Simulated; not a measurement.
**Ta: stiffness from a series of strains**

```yaml
crystal:
  lattice:
    - [0.00000, 2.11000, 2.11000]
    - [2.11000, 0.00000, 2.11000]
    - [2.11000, 2.11000, 0.00000]
  atoms:
    - { symbol: Ta, position: [0.00000, 0.00000, 0.00000] }
```

The cell is COD entry 1534932, as deposited and not checked against the literature; nothing was relaxed.

No spin–orbit coupling, which matters for the heavy atoms here.

The calculation used DFT, PBE, all-electron LAPW, scalar-relativistic.

The runs use a Γ-centred 15×15×15 k mesh, Fermi–Dirac smearing of 0.08 eV, basis error target 0.5 meV/atom, no spin polarisation.

The strain is applied along the Cartesian axes of the cell as listed (γ is the engineering shear, twice εxy = εyz = εzx). Fractional coordinates are held (clamped ions).

σ is the change of stress from the unstrained cell, whose pressure is 0.57 GPa (positive in compression); in σ tension is positive, so slopes are stress–strain coefficients at that pressure. In a metal the k mesh adds noise.

Only quantities that a quadratic follows smoothly over the whole series are listed; rougher ones are left out.

```tsv
γ	σxy (GPa)
-0.0300	-1.69
-0.0200	-1.13
0.0000	0.00
0.0100	0.44
0.0200	0.73
0.0300	0.97
```

(1) Fit the series and read off the stiffness at zero strain.

(2) One run, at γ = -0.0100, is withheld. Predict its row.

Answers

(1) Least-squares fits y = p0 + p1 x + p2 x² to the rows give σxy (GPa): p1 = 45.1, p2 = -410. So C44 (clamped ions) = 45 GPa.

(2) The fits give -0.50; the run gave -0.54.

Time and hardware: 7 timed runs behind this needed 18 to 47 s of wall time each (median 46 s), on one thread of Arm Neoverse V1 (where recorded). Launch command of the longest: `dft run input.yaml --threads 1 --pin off --max-ram 3072MiB --backend cpu --events-out ev --progress --plain --runs-dir out`. Some hosts were shared, and the program was a development build.
